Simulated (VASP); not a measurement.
# SnS (F-43m) in VASP: single point with r2SCAN

Aim: the single point of SnS with r2SCAN.

Program: VASP 6.6.1. These are calculated values, not measurements. Logs are shortened: lines on timing, memory, paths and dates and some standing lists are left out, and cuts for length are marked.

### 1 Starting point

The structure is cubic, space group F-43m (No. 216). The conventional cell has a = 6.530 Å, b = 6.530 Å, c = 6.530 Å, α = 90.00°, β = 90.00°, γ = 90.00°. Around Sn (site symmetry -43m) lie 4 S at 2.83 Å. Around S (site symmetry -43m) lie 4 Sn at 2.83 Å.

Measurements of this composition are mostly on another form, of space group No. 62.

### 2 Single point, r2SCAN

The input, POSCAR:

```
SnS
1.0
    0.0000000000      3.2651420000      3.2651420000
    3.2651420000      0.0000000000      3.2651420000
    3.2651420000      3.2651420000      0.0000000000
Sn S
1 1
Direct
    0.0000000000      0.0000000000      0.0000000000
    0.7500000000      0.7500000000      0.7500000000
```

The input, INCAR.step1:

```
ALGO     = Normal         # electronic algorithm
EDIFF    = 1E-4           # SCF threshold, eV
ENCUT    = 520            # plane-wave cutoff, eV
GGA      = PE             # functional
ISMEAR   = 0              # smearing method
LASPH    = T              # aspherical terms in the spheres
LCHARG   = F              # write CHGCAR
LREAL    = F              # projectors in reciprocal space
LWAVE    = T              # write WAVECAR
NBANDS   = 17             # bands
NELM     = 100            # most SCF steps
PREC     = Accurate       # precision mode
SIGMA    = 0.03           # smearing width, eV
```

The input, INCAR.step2:

```
ALGO     = Normal         # electronic algorithm
EDIFF    = 1E-6           # SCF threshold, eV
ENCUT    = 520            # plane-wave cutoff, eV
ISIF     = 2              # what is computed and relaxed
ISMEAR   = 0              # smearing method
ISTART   = 1            
LASPH    = T              # aspherical terms in the spheres
LCHARG   = T              # write CHGCAR
LELF     = T              # ELF
LMIXTAU  = T            
LREAL    = F              # projectors in reciprocal space
LVHAR    = T            
LWAVE    = F              # write WAVECAR
METAGGA  = R2SCAN         # meta-GGA
NBANDS   = 17             # bands
NELM     = 100            # most SCF steps
PREC     = Accurate       # precision mode
SIGMA    = 0.03           # smearing width, eV
```

The input, KPOINTS:

```
k-points
0
Gamma
  10 10 10
```

Potentials or basis: VASP PAW PBE potentials, release 64 (Sn_d, S).

Command:

```console
$ cat potpaw_PBE.64/Sn_d/POTCAR potpaw_PBE.64/S/POTCAR > POTCAR
$ cp INCAR.step1 INCAR
$ mpirun -np 1 vasp_std > vasp.out
$ cp INCAR.step2 INCAR
$ mpirun -np 1 vasp_std > vasp.out
```

OUTCAR:

```text
EDIFF = 1E-6
   ENCUT = 520
   ISIF = 2
   ISMEAR = 0
   ISTART = 1
   LASPH = T
   LREAL = F
   METAGGA = R2SCAN
   NELM = 100
   PREC = Accurate

 ion  position               nearest neighbor table
   1  0.000  0.000  0.000-   2 2.83   2 2.83   2 2.83   2 2.83
   2  0.750  0.750  0.750-   1 2.83   1 2.83   1 2.83   1 2.83

  LATTYP: Found a face centered cubic cell.
 ALAT       =     6.5302840000

  Lattice vectors:

 A1 = (   0.0000000000,   3.2651420000,   3.2651420000)
 A2 = (   3.2651420000,   0.0000000000,   3.2651420000)
 A3 = (   3.2651420000,   3.2651420000,   0.0000000000)

Analysis of symmetry for initial positions (statically):
=====================================================================
 Subroutine PRICEL returns:
 Original cell was already a primitive cell.

 Routine SETGRP: Setting up the symmetry group for a
 face centered cubic supercell.

 Subroutine GETGRP returns: Found 24 space group operations
 (whereof 24 operations were pure point group operations)
 out of a pool of 48 trial point group operations.

The static configuration has the point symmetry T_d .

Analysis of symmetry for dynamics (positions and initial velocities):
=====================================================================
 Subroutine PRICEL returns:
 Original cell was already a primitive cell.

 Routine SETGRP: Setting up the symmetry group for a
 face centered cubic supercell.

 Subroutine GETGRP returns: Found 24 space group operations
 (whereof 24 operations were pure point group operations)
 out of a pool of 48 trial point group operations.

The dynamic configuration has the point symmetry T_d .

 Subroutine INISYM returns: Found 24 space group operations
 (whereof 24 operations are pure point group operations),
 and found     1 'primitive' translations

----------------------------------------------------------------------------------------

                                     Primitive cell

  volume of cell :      69.6204

  direct lattice vectors                    reciprocal lattice vectors
     0.000000000  3.265142000  3.265142000    -0.153132697  0.153132697  0.153132697
     3.265142000  0.000000000  3.265142000     0.153132697 -0.153132697  0.153132697
     3.265142000  3.265142000  0.000000000     0.153132697  0.153132697 -0.153132697

  length of vectors
     4.617608099  4.617608099  4.617608099     0.265233611  0.265233611  0.265233611

  position of ions in fractional coordinates (direct lattice)
     0.000000000  0.000000000  0.000000000
     0.750000000  0.750000000  0.750000000

  ion indices of the primitive-cell ions
   primitive index   ion index
                 1           1
                 2           2

----------------------------------------------------------------------------------------

 KPOINTS: k-points

Automatic generation of k-mesh.
 Grid dimensions read from file:
 generate k-points for:   10   10   10

 Generating k-lattice:

  Cartesian coordinates                     Fractional coordinates (reciprocal lattice)
    -0.015313270  0.015313270  0.015313270     0.100000000  0.000000000  0.000000000
     0.015313270 -0.015313270  0.015313270     0.000000000  0.100000000  0.000000000
     0.015313270  0.015313270 -0.015313270     0.000000000  0.000000000  0.100000000

  Length of vectors
     0.026523361  0.026523361  0.026523361

  Shift w.r.t. Gamma in fractional coordinates (k-lattice)
     0.000000000  0.000000000  0.000000000

 Subroutine IBZKPT returns following result:
 ===========================================

 Found     47 irreducible k-points:

 Following reciprocal coordinates:
            Coordinates               Weight
  0.000000  0.000000  0.000000      1.000000
  0.100000  0.000000  0.000000      8.000000
  0.200000  0.000000  0.000000      8.000000
  0.300000  0.000000  0.000000      8.000000
  0.400000  0.000000  0.000000      8.000000
  0.500000  0.000000  0.000000      4.000000
[... 16 lines left out ...]
  0.300000  0.300000  0.000000      6.000000
  0.400000  0.300000  0.000000     24.000000
 [... further k-points ...]
   k-points           NKPTS =     47   k-points in BZ     NKDIM =     47   number of bands    NBANDS=     17
   number of dos      NEDOS =    301   number of ions     NIONS =      2
   total plane-waves  NPLWV =  46656
   dimension x,y,z NGX =    36 NGY =   36 NGZ =   36
   dimension x,y,z NGXF=    72 NGYF=   72 NGZF=   72
   ions per type =               1   1
   NGX,Y,Z   is equivalent  to a cutoff of  12.96, 12.96, 12.96 a.u.
   NGXF,Y,Z  is equivalent  to a cutoff of  25.92, 25.92, 25.92 a.u.
 SYSTEM =  unknown system
   PREC   = accura    normal or accurate (medium, high low for compatibility)
   ISTART =      1    job   : 0-new  1-cont  2-samecut
   ICHARG =      0    charge: 1-file 2-atom 10-const
   ISPIN  =      1    spin polarized calculation?
   LNONCOLLINEAR =      F non collinear calculations
   LSORBIT =      F    spin-orbit coupling
   LASPH  =      T    aspherical Exc in radial PAW
   ENCUT  =  520.0 eV  38.22 Ry    6.18 a.u.   8.59  8.59  8.59*2*pi/ulx,y,z
   NELM   =    100;   NELMIN=  2; NELMDL=  0     # of ELM steps
   EDIFF  = 0.1E-05   stopping-criterion for ELM
   LREAL  =      F    real-space projection
   EDIFFG = 0.1E-04   stopping-criterion for IOM
   NSW    =      0    number of steps for IOM
   IBRION =     -1    ionic relax: 0-MD 1-quasi-New 2-CG
   NFREE  =      0    steps in history (QN), initial steepest desc. (CG)
   ISIF   =      2    stress and relaxation
   ISYM   =      2    0-nonsym 1-usesym 2-fastsym
   POTIM  = 0.5000    time-step for ionic-motion
   TEBEG  =    0.0;   TEEND  =   0.0 temperature during run
   PSTRESS=    0.0 pullay stress
   NELECT =      20.0000    total number of electrons
   NUPDOWN=      -1.0000    fix difference up-down
   EMIN   =  10.00;   EMAX   =-10.00  energy-range for DOS
   EFERMI =   0.00;   METHOD = LEGACY
   ISMEAR =     0;   SIGMA  =   0.03  broadening in eV -4-tet -1-fermi 0-gaus
   EFERMI_NEDOS =   21; number of points for ismear=-14 and -15
   IALGO  =     38    algorithm
   IMIX   =      4    mixing-type and parameters
     AMIX     =   0.40;   BMIX     =  1.00
     AMIX_MAG =   1.60;   BMIX_MAG =  1.00
  volume/ion in A,a.u.               =      34.81       234.91
  Fermi-wavevector in a.u.,A,eV,Ry     =   1.080205  2.041291 15.875854  1.166842
  Thomas-Fermi vector in A             =   2.216190
   LORBIT       =      0    0 simple, 1 ext, 2 COOP (PROOUT), +10 PAW based schemes
   METAGGA = R2SCAN    functional components
   LHFCALC =     F    Hartree Fock is set to
   AEXX    =    0.0000 exact exchange contribution
   IVDW    =     0    specifies the selected vdW correction
   LEPSILON=     F    determine dielectric tensor
   LRPA    =     F    only Hartree local field effects (RPA)
 non-spin polarized calculation
 Gauss-broadening in eV      SIGMA  =   0.03
  energy-cutoff  :      520.00
  volume of cell :       69.62
 maximum number of plane-waves:      1895
 NGX is ok and might be reduce to    36
   NGX = 17   NGY = 17   NGZ = 17

 number of electron      19.9999994 magnetization

 Free energy of the ion-electron system (eV)
  ---------------------------------------------------
  ext. energy  EPLUGINS =         0.00000000
  ---------------------------------------------------
  free energy    TOTEN  =       -32.92980501 eV

  energy without entropy =      -32.92980501  energy(sigma->0) =      -32.92980501

 E-fermi :   3.4090     XC(G=0):  -8.5049

 val. band max:        3.2526130666   @ k =  -0.3000   0.5000   0.2000
 cond. band min:       3.5373106494   @ k =   0.5000   0.5000   0.0000
 fundamental gap:      0.2846975829
 Fermi energy:         3.4090334489

 k-point     1 :       0.0000    0.0000    0.0000
  band No.  band energies     occupation
      1     -19.0929      2.00000
      2     -19.0928      2.00000
      3     -19.0928      2.00000
      4     -19.0747      2.00000
      5     -19.0747      2.00000
      6     -10.3686      2.00000
[... 9 lines left out ...]
     16      11.4694      0.00000
     17      12.7701      0.00000

 k-point     2 :       0.1000    0.0000    0.0000
  band No.  band energies     occupation
      1     -19.0932      2.00000
      2     -19.0924      2.00000
      3     -19.0924      2.00000
      4     -19.0747      2.00000
      5     -19.0747      2.00000
      6     -10.3225      2.00000
[... 9 lines left out ...]
     16      11.0769      0.00000
     17      12.3735      0.00000

 k-point     3 :       0.2000    0.0000    0.0000
  band No.  band energies     occupation
      1     -19.0944      2.00000
      2     -19.0912      2.00000
      3     -19.0912      2.00000
      4     -19.0745      2.00000
      5     -19.0745      2.00000
      6     -10.1956      2.00000
[... 9 lines left out ...]
     16      10.7195      0.00000
     17      12.0991      0.00000

 k-point     4 :       0.3000    0.0000    0.0000
  band No.  band energies     occupation
      1     -19.0957      2.00000
      2     -19.0900      2.00000
      3     -19.0900      2.00000
      4     -19.0742      2.00000
      5     -19.0741      2.00000
      6     -10.0243      2.00000
[... 9 lines left out ...]
     16      10.8072      0.00000
     17      12.5796      0.00000

 k-point     5 :       0.4000    0.0000    0.0000
  band No.  band energies     occupation
      1     -19.0968      2.00000
      2     -19.0891      2.00000
      3     -19.0891      2.00000
      4     -19.0737      2.00000
      5     -19.0737      2.00000
      6      -9.8709      2.00000
[... 9 lines left out ...]
     16      11.3632      0.00000
     17      12.1397      0.00000

 k-point     6 :       0.5000    0.0000    0.0000
  band No.  band energies     occupation
      1     -19.0972      2.00000
      2     -19.0889      2.00000
      3     -19.0888      2.00000
      4     -19.0735      2.00000
      5     -19.0735      2.00000
      6      -9.8081      2.00000
[... 9 lines left out ...]
     16      11.9136      0.00000
     17      11.9136      0.00000
[... 281 lines left out ...]
 k-point    21 :      -0.3000    0.2000    0.0000
  band No.  band energies     occupation
      1     -19.0973      2.00000
      2     -19.0884      2.00000
      3     -19.0880      2.00000
      4     -19.0743      2.00000
      5     -19.0738      2.00000
      6      -9.8173      2.00000
[... 9 lines left out ...]
     16      11.7012      0.00000
     17      13.0506      0.00000

 k-point    22 :      -0.2000    0.2000    0.0000
  band No.  band energies     occupation
      1     -19.0964      2.00000
      2     -19.0894      2.00000
      3     -19.0890      2.00000
      4     -19.0748      2.00000
      5     -19.0737      2.00000
      6      -9.9642      2.00000
[... 9 lines left out ...]
     16      11.2770      0.00000
     17      13.5181      0.00000

 k-point    23 :       0.3000    0.3000    0.0000
  band No.  band energies     occupation
      1     -19.1004      2.00000
      2     -19.0866      2.00000
      3     -19.0866      2.00000
      4     -19.0765      2.00000
      5     -19.0725      2.00000
      6      -9.9042      2.00000
[... 9 lines left out ...]
     16      12.4479      0.00000
     17      14.8910      0.00000

 k-point    24 :       0.4000    0.3000    0.0000
  band No.  band energies     occupation
      1     -19.1015      2.00000
      2     -19.0856      2.00000
      3     -19.0854      2.00000
      4     -19.0767      2.00000
      5     -19.0721      2.00000
      6      -9.7799      2.00000
[... 9 lines left out ...]
     16      12.7259      0.00000
     17      14.1898      0.00000

 [... further k-points ...]

------------------------ aborting loop because EDIFF is reached ----------------------------------------

  FORCE on cell =-STRESS in cart. coord.  units (eV):
  Direction    XX          YY          ZZ          XY          YZ          ZX
  --------------------------------------------------------------------------------------
  -------------------------------------------------------------------------------------
  Total       -0.3806507     -0.3806507     -0.3806507      0.0000000     -0.0000000      0.0000000
  in kB       -8.7599373     -8.7599373     -8.7599373      0.0000000     -0.0000000      0.0000000
  external PRESSURE =      -8.7599373 kB  Pullay stress =       0.0000000 kB

 VOLUME and BASIS-vectors are now :
 -----------------------------------------------------------------------------
  energy-cutoff  :      520.00
  volume of cell :       69.62
      direct lattice vectors                 reciprocal lattice vectors
     0.000000000  3.265142000  3.265142000    -0.153132697  0.153132697  0.153132697
     3.265142000  0.000000000  3.265142000     0.153132697 -0.153132697  0.153132697
     3.265142000  3.265142000  0.000000000     0.153132697  0.153132697 -0.153132697

 POSITION                                       TOTAL-FORCE (eV/Angst)
 -----------------------------------------------------------------------------------
      0.00000      0.00000      0.00000         0.000000      0.000000     -0.000000
      4.89771      4.89771      4.89771        -0.000000     -0.000000      0.000000
 -----------------------------------------------------------------------------------
    total drift:                               -0.000002     -0.000002     -0.000002

  FREE ENERGIE OF THE ION-ELECTRON SYSTEM (eV)
  ---------------------------------------------------
  free  energy   TOTEN  =       -32.9298050144 eV

  energy  without entropy=      -32.9298050144  energy(sigma->0) =      -32.92980501
```

It took 1.8 min on 1 thread of Intel Xeon Platinum 8488C (Sapphire Rapids), shared host; peak memory 0.24 GiB.

What came out:

```yaml
Free_energy: -32.9298 eV
Pressure: -0.9 GPa
Band_gap_on_the_k_mesh: 0.28 eV, indirect (least direct gap 0.82 eV)
```

Levels at points of the mesh, in eV from the valence-band top:
| k point | band 6 | band 7 | band 8 | band 9 | band 10 | band 11 | band 12 | band 13 | band 14 | band 15 |
| --- | --- | --- | --- | --- | --- | --- | --- | --- | --- | --- |
| (0.00, 0.00, 0.00) | -13.62 | -4.99 | -2.55 | -2.55 | -2.55 | 1.98 | 1.98 | 1.98 | 5.64 | 8.22 |
| (0.50, 0.00, 0.00) | -13.06 | -7.27 | -3.03 | -3.03 | -2.03 | 2.70 | 2.70 | 3.40 | 7.11 | 8.31 |
| (0.50, 0.50, 0.00) | -12.86 | -7.55 | -3.72 | -3.72 | -0.54 | 0.28 | 4.79 | 4.79 | 5.83 | 8.32 |

Caveat: the PAW data sets were made with another functional, which shifts forces and pressure a little; spin-orbit coupling is left out, which moves the levels of the heavy elements. A k mesh can miss the band edges.
